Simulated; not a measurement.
# TaO2: how settings move the results

One table from this session's results is given with a row withheld; the runs are named, their logs left out.

Program: an electronic-structure code. Level of theory: DFT PBE, scalar-relativistic, plane waves, PAW. These are calculated values, not measurements.

3 further runs of the same task are left out: 2 for a known fault of the program, 1 set aside as unsound or not needed.

### The system as given

It takes space group P4_2/mnm (No. 136, tetragonal). The conventional cell has a = 5.007 Å, b = 5.007 Å, c = 2.876 Å, α = 90.00°, β = 90.00°, γ = 90.00°. Ta (site symmetry mmm) has 6 O at 2.02 to 2.09 Å as nearest neighbours. O (site symmetry m2m) is surrounded by 3 Ta at 2.02 to 2.09 Å.

As a file:

```xyz
6
Lattice="5.0071 0.0000 0.0000 0.0000 5.0071 0.0000 0.0000 0.0000 2.8761" Properties=species:S:1:pos:R:3 pbc="T T T"
Ta    0.0000    0.0000    1.4381
Ta    2.5036    2.5036    0.0000
O     3.5787    1.4284    1.4381
O     1.4284    3.5787    1.4381
O     1.0752    1.0752    0.0000
O     3.9320    3.9320    0.0000
```

Source of the structure: the Materials Project (structure only). It is taken as it stands there.

### The base input

input.yaml reads:

```yaml
crystal:
  lattice:
    - [5.007146, 0.0, 0.0]
    - [0.0, 5.007146, 0.0]
    - [0.0, 0.0, 2.876101]
  atoms:
    - { symbol: Ta, position: [0.0, 0.0, 0.5] }
    - { symbol: Ta, position: [0.5, 0.5, 0.0] }
    - { symbol: O, position: [0.714724, 0.285276, 0.5] }
    - { symbol: O, position: [0.285276, 0.714724, 0.5] }
    - { symbol: O, position: [0.214724, 0.214724, 0.0] }
    - { symbol: O, position: [0.785276, 0.785276, 0.0] }
basis:
  ecutwfc: 420
kpoints:
  mp_grid: { grid: [8, 8, 12] }
hamiltonian:
  xc: pbe
scf:
  occupations: { method: gaussian, width: 0.1 }
output:
  forces: true
  stress: true
  eigenvalues: true
  populations: true
```

Its results, from an earlier run: -3689.9592 eV/atom at zero smearing, pressure -1.12 GPa, largest force 0.078 eV/Å, no gap on the mesh, in 6 SCF cycles and 17 s.

Set-up of the first run:

input.yaml reads:

```yaml
crystal:
  lattice:
    - [5.007146, 0.0, 0.0]
    - [0.0, 5.007146, 0.0]
    - [0.0, 0.0, 2.876101]
  atoms:
    - { symbol: Ta, position: [0.0, 0.0, 0.5] }
    - { symbol: Ta, position: [0.5, 0.5, 0.0] }
    - { symbol: O, position: [0.714724, 0.285276, 0.5] }
    - { symbol: O, position: [0.285276, 0.714724, 0.5] }
    - { symbol: O, position: [0.214724, 0.214724, 0.0] }
    - { symbol: O, position: [0.785276, 0.785276, 0.0] }
basis:
  ecutwfc: 150
kpoints:
  mp_grid: { grid: [8, 8, 12] }
hamiltonian:
  xc: pbe
scf:
  occupations: { method: gaussian, width: 0.1 }
output:
  forces: true
  stress: true
  eigenvalues: true
```

Launch:

```console
$ dft run input.yaml --threads 1 --pin off --max-ram 2560MiB --backend cpu --events-out ev --progress --plain --runs-dir out
```

Among the steps run: Plane-wave cutoff set to 150 eV; Plane-wave cutoff: 200 eV; Plane-wave cutoff set to 250 eV; Plane-wave cutoff: 300 eV; Plane-wave cutoff: 350 eV; Plane-wave cutoff set to 380 eV; Plane-wave cutoff: 460 eV; Plane-wave cutoff: 520 eV; Plane-wave cutoff: 600 eV; Plane-wave cutoff set to 700 eV; Plane-wave cutoff set to 850 eV.

One of the session's tables, all rows but one given; the rest of the session is left out.

| cutoff (eV) | ΔE (meV/atom) | pressure (GPa) | largest change of a force component (eV/Å) |
| --- | --- | --- | --- |
| 150 | 16162 | 39.73 | 0.781 |
| 200 | 4476 | 2.60 | 0.148 |
| 250 | 1223 | -4.29 | 0.054 |
| 300 | 308 | -1.33 | 0.012 |
| 350 | 62.4 | -1.16 | 0.001 |
| 380 | 21.7 | -1.18 | 0.000 |
| 420 | 4.67 | -1.12 | 0.000 |
| 460 | ? | ? | ? |
| 520 | 0.97 | -1.10 | 0.000 |
| 600 | 0.56 | -1.11 | 0.000 |
| 700 | 0.31 | -1.11 | 0.000 |
| 850 | 0.00 | -1.11 | 0.000 |

Estimate the missing values for cutoff (eV) = 460.

Worked estimate for «ΔE (meV/atom)». A straight line through the neighbours (420, 4.67) and (520, 0.97) gives 4.67 + (0.97 − 4.67) × (460 − 420) / (520 − 420) = 3.19; a parabola fitted to 4 rows on both sides gives 2.67.

As computed: ΔE (meV/atom): 1.33; pressure (GPa): -1.10; largest change of a force component (eV/Å): 0.000. In «ΔE (meV/atom)» the line misses by +1.86 and the parabola by +1.34. The values bend between the rows more than so simple an estimate can follow.

The times were taken beside other jobs on the same host; read them as orders of magnitude.

Caveats from the session: That is measured against the best run here, which may itself be short of the limit. Spin-orbit coupling is left out for Ta. Warnings in the runs' records: cutoff below recommended.

Run times: 12 of the runs behind this (PBE single point; inputs of 6 atoms) took 4.8 to 28 s of wall time each (median 12 s), on one thread of Arm Neoverse V1 or Intel Xeon at 2.7 GHz. The machines were shared, and the program was a development build.
